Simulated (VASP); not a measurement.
# BAs (F-43m) in VASP: a series of runs, part 2 of 2

VASP 6.6.1.

## Step 3: Single point, PBEsol

INCAR

```
SYSTEM = BAs
  ALGO = Normal
  EDIFF = 1E-6
  ENCUT = 520
  GGA = PS
  ISIF = 2
  ISMEAR = 0
  LASPH = .True.
  LCHARG = .False.
  LREAL = .False.
  LWAVE = .False.
  NBANDS = 11
  NELM = 100
  PREC = Accurate
  SIGMA = 0.02
```

KPOINTS

```
k-points
0
Gamma
  10 10 10
  0 0 0
```

POSCAR

```
BAs
1.0
    0.0000000000      2.3838925736      2.3838925736
    2.3838925736      0.0000000000      2.3838925736
    2.3838925736      2.3838925736      0.0000000000
B As
1 1
Direct
    0.0000000000      0.0000000000      0.0000000000
    0.7500000000      0.7500000000      0.7500000000
```

Potentials or basis: VASP PAW PBE potentials, release 64 (B, As).

Run with:

```bash
cat potpaw_PBE.64/B/POTCAR potpaw_PBE.64/As/POTCAR > POTCAR
mpirun -np 1 vasp_std > vasp.out
```

OUTCAR:

```text
SYSTEM = BAs
   EDIFF = 1E-6
   ENCUT = 520
   GGA = PS
   ISIF = 2
   ISMEAR = 0
   LASPH = .True.
   LREAL = .False.
   NELM = 100
   PREC = Accurate

 ion  position               nearest neighbor table
   1  0.000  0.000  0.000-   2 2.06   2 2.06   2 2.06   2 2.06
   2  0.750  0.750  0.750-   1 2.06   1 2.06   1 2.06   1 2.06

  LATTYP: Found a face centered cubic cell.
 ALAT       =     4.7677851472

  Lattice vectors:

 A1 = (   0.0000000000,   2.3838925736,   2.3838925736)
 A2 = (   2.3838925736,   0.0000000000,   2.3838925736)
 A3 = (   2.3838925736,   2.3838925736,   0.0000000000)

Analysis of symmetry for initial positions (statically):
=====================================================================
 Subroutine PRICEL returns:
 Original cell was already a primitive cell.

 Routine SETGRP: Setting up the symmetry group for a
 face centered cubic supercell.

 Subroutine GETGRP returns: Found 24 space group operations
 (whereof 24 operations were pure point group operations)
 out of a pool of 48 trial point group operations.

The static configuration has the point symmetry T_d .

Analysis of symmetry for dynamics (positions and initial velocities):
=====================================================================
 Subroutine PRICEL returns:
 Original cell was already a primitive cell.

 Routine SETGRP: Setting up the symmetry group for a
 face centered cubic supercell.

 Subroutine GETGRP returns: Found 24 space group operations
 (whereof 24 operations were pure point group operations)
 out of a pool of 48 trial point group operations.

The dynamic configuration has the point symmetry T_d .

 Subroutine INISYM returns: Found 24 space group operations
 (whereof 24 operations are pure point group operations),
 and found     1 'primitive' translations

----------------------------------------------------------------------------------------

                                     Primitive cell

  volume of cell :      27.0951
[... 118 lines left out ...]
   LEPSILON=     F    determine dielectric tensor
   LRPA    =     F    only Hartree local field effects (RPA)
 non-spin polarized calculation
 Gauss-broadening in eV      SIGMA  =   0.02
  energy-cutoff  :      520.00
  volume of cell :       27.10
 maximum number of plane-waves:       745
 NGX is ok and might be reduce to    28
   NGX = 13   NGY = 13   NGZ = 13

 number of electron       8.0000000 magnetization

 Free energy of the ion-electron system (eV)
  ---------------------------------------------------
  ext. energy  EPLUGINS =         0.00000000
  ---------------------------------------------------
  free energy    TOTEN  =       -12.20337546 eV

  energy without entropy =      -12.20337546  energy(sigma->0) =      -12.20337546

 E-fermi :   6.2834     XC(G=0): -10.7557

 val. band max:        6.1080194965   @ k =   0.0000   0.0000   0.0000
 cond. band min:       7.1781802441   @ k =   0.4000   0.4000   0.0000
 fundamental gap:      1.0701607476
 Fermi energy:         6.2833663177

 k-point     1 :       0.0000    0.0000    0.0000
  band No.  band energies     occupation
      1      -9.3821      2.00000
      2       6.1080      2.00000
      3       6.1080      2.00000
      4       6.1080      2.00000
      5       9.3551      0.00000
      6       9.3551      0.00000
      7       9.3551      0.00000
      8      10.8634      0.00000
      9      15.4830      0.00000
     10      19.0626      0.00000
     11      19.0626      0.00000
[... 309 lines left out ...]
 k-point    24 :       0.4000    0.3000    0.0000
  band No.  band energies     occupation
      1      -6.7163      2.00000
      2      -0.3684      2.00000
      3       2.0741      2.00000
      4       2.5776      2.00000
      5       7.7115      0.00000
      6       9.4017      0.00000
      7      14.9515      0.00000
      8      15.1871      0.00000
      9      18.1470      0.00000
     10      21.8662      0.00000
     11      21.9887      0.00000

 [... further k-points ...]

------------------------ aborting loop because EDIFF is reached ----------------------------------------

  FORCE on cell =-STRESS in cart. coord.  units (eV):
  Direction    XX          YY          ZZ          XY          YZ          ZX
  --------------------------------------------------------------------------------------
  -------------------------------------------------------------------------------------
  Total        0.1495555      0.1495555      0.1495555     -0.0000000     -0.0000000     -0.0000000
  in kB        8.8434723      8.8434723      8.8434723     -0.0000000     -0.0000000     -0.0000000
  external PRESSURE =       8.8434723 kB  Pullay stress =       0.0000000 kB

 VOLUME and BASIS-vectors are now :
 -----------------------------------------------------------------------------
  energy-cutoff  :      520.00
  volume of cell :       27.10
      direct lattice vectors                 reciprocal lattice vectors
     0.000000000  2.383892574  2.383892574    -0.209740995  0.209740995  0.209740995
     2.383892574  0.000000000  2.383892574     0.209740995 -0.209740995  0.209740995
     2.383892574  2.383892574  0.000000000     0.209740995  0.209740995 -0.209740995

 POSITION                                       TOTAL-FORCE (eV/Angst)
 -----------------------------------------------------------------------------------
      0.00000      0.00000      0.00000        -0.000000     -0.000000     -0.000000
      3.57584      3.57584      3.57584         0.000000      0.000000      0.000000
 -----------------------------------------------------------------------------------
    total drift:                                0.000000      0.000000      0.000000

  FREE ENERGIE OF THE ION-ELECTRON SYSTEM (eV)
  ---------------------------------------------------
  free  energy   TOTEN  =       -12.2033754552 eV

  energy  without entropy=      -12.2033754552  energy(sigma->0) =      -12.20337546
```

OSZICAR:

```text
N       E                     dE             d eps       ncg     rms          rms(c)
DAV:   1     0.111830329904E+02    0.11183E+02   -0.37190E+03  1034   0.634E+02
DAV:   2    -0.121007937820E+02   -0.23284E+02   -0.22050E+02  1415   0.103E+02
DAV:   3    -0.128199898857E+02   -0.71920E+00   -0.71751E+00  1304   0.168E+01
DAV:   4    -0.128220861856E+02   -0.20963E-02   -0.20961E-02  1142   0.986E-01
DAV:   5    -0.128220893133E+02   -0.31277E-05   -0.31277E-05  1242   0.406E-02    0.487E+00
DAV:   6    -0.122824442970E+02    0.53965E+00   -0.13640E+00  1112   0.469E+00    0.241E+00
DAV:   7    -0.122124163299E+02    0.70028E-01   -0.18845E-01  1208   0.209E+00    0.932E-01
DAV:   8    -0.122031882427E+02    0.92281E-02   -0.18568E-02  1172   0.745E-01    0.923E-02
DAV:   9    -0.122033201130E+02   -0.13187E-03   -0.68374E-04  1148   0.156E-01    0.519E-02
DAV:  10    -0.122033729050E+02   -0.52792E-04   -0.84870E-05  1111   0.541E-02    0.948E-03
DAV:  11    -0.122033755601E+02   -0.26551E-05   -0.18507E-06  1245   0.983E-03    0.912E-03
DAV:  12    -0.122033754552E+02    0.10487E-06   -0.98767E-07   718   0.498E-03
   1 F= -.12203375E+02 E0= -.12203375E+02  d E =-.140272E-37
```

stdout:

```text
POSCAR found type information on POSCAR B As
 POSCAR found :  2 types and       2 ions
 scaLAPACK will be used
 -----------------------------------------------------------------------------
|                                                                             |
|                                                                             |
|     You enforced a specific xc type in the INCAR file but a different       |
|     I HOPE YOU KNOW WHAT YOU ARE DOING!                                     |
|                                                                             |
 -----------------------------------------------------------------------------

 LDA part: xc-table for (Slater+PW92), standard interpolation
 POSCAR, INCAR and KPOINTS ok, starting setup
 FFT: planning ... GRIDC
 FFT: planning ... GRID_SOFT
 FFT: planning ... GRID
 WAVECAR not read
 entering main loop
```

It took 19 s on 1 thread of Intel Xeon Platinum 8375C at 2.90GHz (Ice Lake), shared host; peak memory 0.16 GiB.

What came out:

| Item | Value |
| --- | --- |
| Free energy | -12.2034 eV |
| Pressure | 0.9 GPa |
| Band gap on the k mesh | 1.07 eV, indirect (least direct gap 3.25 eV) |

Levels at points of the mesh, in eV from the valence-band top:
```tsv
k point	band 1	band 2	band 3	band 4	band 5	band 6	band 7	band 8
(0.00, 0.00, 0.00)	-15.49	0.00	0.00	0.00	3.25	3.25	3.25	4.76
(0.50, 0.00, 0.00)	-12.58	-8.88	-1.84	-1.84	2.69	4.73	4.73	8.72
(0.50, 0.50, 0.00)	-11.27	-8.57	-4.13	-4.13	1.31	1.33	11.40	11.40
```

Caveat: the PAW data sets were made with another functional, which shifts forces and pressure a little. A hybrid or GW would open this gap; PBEsol tends to underestimate it.

## Step 4: Relaxation of cell and atoms, PBEsol

This run uses another cell than the first one, of 13.63 Å³/atom, 1.006 times its volume.

INCAR

```
PREC = Accurate ; ENCUT = 600
EDIFF = 1E-6 ; ISMEAR = 0
SIGMA = 0.02 ; LREAL = F
LASPH = T ; NELM = 80
ALGO = Normal ; ISIF = 3
LWAVE = F ; LCHARG = F
GGA = PS ; IBRION = 2
NSW = 100 ; EDIFFG = -0.005
```

KPOINTS

```
regular mesh
0
Gamma
  10 10 10
```

POSCAR

```
BAs
1.0
    0.0000000000      2.3885000000      2.3885000000
    2.3885000000      0.0000000000      2.3885000000
    2.3885000000      2.3885000000      0.0000000000
B As
1 1
Direct
    0.0000000000      0.0000000000      0.0000000000
    0.7500000000      0.7500000000      0.7500000000
```

Run with:

```bash
cat potpaw_PBE.64/B/POTCAR potpaw_PBE.64/As/POTCAR > POTCAR
mpirun -np 1 vasp_std > vasp.out
```

Wall time 12 s (1 thread of Intel Xeon Platinum 8375C at 2.90GHz (Ice Lake), shared host); peak memory 0.16 GiB.

The run converged. Its results:

| Item | Value |
| --- | --- |
| Free energy | -12.2048 eV |
| Pressure after relaxing | 0.1 GPa |
| Band gap on the k mesh | 1.08 eV, indirect (least direct gap 3.24 eV) |

Final structure:
```
CELL_PARAMETERS angstrom
0.00000 2.38850 2.38850
2.38850 0.00000 2.38850
2.38850 2.38850 0.00000
ATOMIC_POSITIONS crystal
B 0.00000 0.00000 0.00000
As 0.75000 0.75000 0.75000
```

Levels at points of the mesh, in eV from the valence-band top:
| k point | band 2 | band 3 | band 4 | band 5 | band 6 | band 7 |
| --- | --- | --- | --- | --- | --- | --- |
| (0.00, 0.00, 0.00) | 0.00 | 0.00 | 0.00 | 3.24 | 3.24 | 3.24 |
| (0.50, 0.00, 0.00) | -8.83 | -1.83 | -1.83 | 2.65 | 4.73 | 4.73 |
| (0.50, 0.50, 0.00) | -8.53 | -4.11 | -4.11 | 1.31 | 1.34 | 11.34 |

Caveat: the relaxation stopped at its first step, so nothing moved; the PAW data sets were made with another functional, which shifts forces and pressure a little.

## Step 5: Summary

| task | cell | k mesh | cutoff (eV) | smearing | gap on the mesh (eV) | pressure (GPa) |
| --- | --- | --- | --- | --- | --- | --- |
| single point | the relaxed cell repeated 3 times | 9 × 9 × 4 | 520 | gaussian 0.05 eV | 1.19 | 0.9 |
| single point | F-43m, 13.55 Å³/atom | 10 × 10 × 10 | 520 | gaussian 0.02 eV | 1.07 | 0.9 |
| relaxation of cell and atoms | relaxed | 10 × 10 × 10 | 600 | gaussian 0.02 eV | 1.08 | 0.1 |

Alike in all rows: level PBEsol; potentials or basis VASP PAW PBE potentials, release 64 (B, As); no spin polarisation.

Caveats: the PAW data sets were made with another functional, which shifts forces and pressure a little; an odd mesh through Γ misses points on the zone boundary, where band edges often lie (some runs); the relaxation stopped at its first step, so nothing moved (some runs).

Total energies depend on the potentials used, so only differences within one code and one set of settings carry meaning.
